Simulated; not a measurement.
**How the vibrations of ZrO2 change with volume**

These are results of DFT PBE, scalar-relativistic, plane waves, PAW, not measurements. Settings: 420 eV plane-wave cutoff, Γ-centred 8×8×8 mesh, fixed occupations. No spin polarisation. Phonons by linear response, acoustic sum rule imposed.

The cell, relaxed at this level:
```
Zr O
1.0
     0.00000    2.55790    2.55790
     2.55790    0.00000    2.55790
     2.55790    2.55790    0.00000
Zr O
1 2
Direct
  0.00000 0.00000 0.00000
  0.25000 0.25000 0.25000
  0.75000 0.75000 0.75000
```

Cells at 0.98 and 1.02 times the equilibrium volume were relaxed in shape and atoms as far as symmetry leaves them free; γ = −d ln ν / d ln V, modes matched by rank.

Question: Give the optical frequencies at Γ without the LO field (cm⁻¹) at the three volumes and the mode Grüneisen parameters.

Answer:
```json
{"0.98 V": "243", "V": "220", "1.02 V": "196", "γ": "5.37", "degeneracy": "3"}
{"0.98 V": "566", "V": "549", "1.02 V": "533", "γ": "1.50", "degeneracy": "3"}
```

Question: What pressures hold the two strained cells, and what bulk modulus follows?

Answer: 4.99 GPa at 0.98 V and -4.48 GPa at 1.02 V, so B = −dP/d ln V ≈ 237 GPa.

Question: How does the gap respond?

Answer: It is 3.37, 3.32 and 3.26 eV at 0.98, 1 and 1.02 V: dE_g/d ln V = -2.8 eV.

Question: And the dielectric constants (a third of the trace)?

Answer: ε∞: 5.79, 5.81, 5.85; ε0: 41.3, 48.3, 58.2, in order of rising volume.

This fluorite-type form isn't the usual stable structure of the compound.

Wall times, where recorded: PBE single point (2 runs, 3 atoms), 0.62 to 0.65 s each on one thread of Intel Xeon 6975P-C (Granite Rapids); PBE cell relaxation (3 atoms), 4.6 s on one thread of Arm Neoverse N1; PBE phonon run (3 runs), 14 s each on one thread of Intel Xeon 6975P-C (Granite Rapids). Each time covers all that its run computed. The hosts were shared with other jobs. The program was a development build.
